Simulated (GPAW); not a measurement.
Crystal: CdS (Greenockite).

```
Cd S
1.0
     4.15000    0.00000    0.00000
    -2.07500    3.59401    0.00000
     0.00000    0.00000    6.73700
Cd S
2 2
Cartesian
  2.0750 1.1980 3.3685
  0.0000 2.3960 0.0000
  2.0750 1.1980 5.8949
  0.0000 2.3960 2.5264
```

```yaml
Program: GPAW 26.7.0
Task: relaxation of cell and atoms
Functional: PBEsol
Dispersion: D4
Potentials_or_basis: PAW data sets generated in the run's folder for this functional
Cutoff: 600 eV
Basis: pw
k_mesh: 6 × 6 × 3
Occupations: fermi-dirac, width 0.05 eV
Spin: no spin polarisation
```

At the start: pressure -2.3 GPa; volume 25.12 Å³/atom.

Q: Where does the relaxation end?

A: Over 6 steps the energy falls by 7.1 meV/atom and the volume is 24.18 Å³/atom (-3.7 %); space group P6_3mc (No. 186, to 0.05 Å).

The path:
| step | energy change (eV) | largest force (eV/Å) | pressure (GPa) | volume (Å³) |
| --- | --- | --- | --- | --- |
| 1 | 0.0000 | 0.0642 | -2.31 | 100.48 |
| 2 | -0.0055 | 0.0537 | -2.10 | 100.09 |
| 3 | -0.0280 | 0.0460 | 0.06 | 96.58 |
| 4 | -0.0283 | 0.0326 | -0.07 | 96.77 |
| 5 | -0.0284 | 0.0206 | -0.09 | 96.79 |
| 6 | -0.0285 | 0.0023 | -0.05 | 96.73 |

Final structure:
```
CELL_PARAMETERS angstrom
4.09482 0.00000 0.00000
-2.04741 3.54622 0.00000
0.00000 0.00000 6.66119
ATOMIC_POSITIONS crystal
Cd 0.66667 0.33333 0.49921
Cd 0.33333 0.66667 0.99921
S 0.66667 0.33333 0.87579
S 0.33333 0.66667 0.37579
```

Caveat: the real-space grid changes only in steps as the cell moves.

Cost: the PBEsol+D4 cell relaxation behind this (4 atoms in its input) took 5.3 min of wall time on one thread of Arm Neoverse V1. The host was shared, so the time is rough.
